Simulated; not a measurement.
A plane-wave DFT run (scalar-relativistic PAW potentials unless the input names others): input and command.

```yaml
crystal:
  lattice:
    - [0.0, 2.193927102, 2.193927102]
    - [2.193927102, 0.0, 2.193927102]
    - [2.193927102, 2.193927102, 0.0]
  atoms:
    - { symbol: Al, position: [0.0, 0.0, 0.0] }
    - { symbol: "N", position: [0.75, 0.75, 0.75] }
basis:
  ecutwfc: 420
kpoints:
  mp_grid: { grid: [10, 10, 10] }
hamiltonian:
  xc: pbe
scf:
  occupations: { method: gaussian, width: 0.02 }
  max_iter: 75
output:
  forces: true
  eigenvalues: true
  Stress: true
```

```bash
dft run input.yaml --threads 1 --pin off --max-ram 2560MiB --backend cpu --events-out ev --progress --plain --runs-dir out
```

Problem. What is wrong with this input?

Solution. The program refuses it, because of a misspelt key (the key output.stress typed as Stress). With the key spelt rightly it is accepted.

Abridged log:
```
Error: YAML parse error: error: line 21 column 3: unknown field `Stress`, expected one of write_density, write_potential, write_potential_components, volumetric_format, write_bands, fatbands, populations, hubbard, elf, band_densities, bader, dos, optics, efg, charged_corrections, wannier, polarization, topological_invariants, transmission, current_voltage, crpa, pair_interaction, rpa_energy, embedding, core_levels, xc_energy_on_converged_density, boltztrap, local_orbitals, orbitals, eigenstates, states_by_energy, atomic_orbital_hamiltonian, active_space, given_orbital_levels, support_matrices, ...
  --> <input>:21:3
   |
19 |   forces: true
20 |   eigenvalues: true
21 |   Stress: true
   |   ^ unknown field `Stress`, expected one of write_density, write_potential, write_potential_components, volumetric_format, write_bands, fatbands, populations, hubbard, elf, band_densities, bader, dos, optics, efg, charged_corrections, wannier, polarization, topological_invariants, transmission, current_voltage, crpa, pair_interaction, rpa_energy, embedding, core_levels, xc_energy_on_converged_density, boltztrap, local_orbitals, orbitals, eigenstates, states_by_energy, atomic_orbital_hamiltonian, active_space, given_orbital_levels, support_matrices, forces, stress, cutoff_correction, eigen ...
```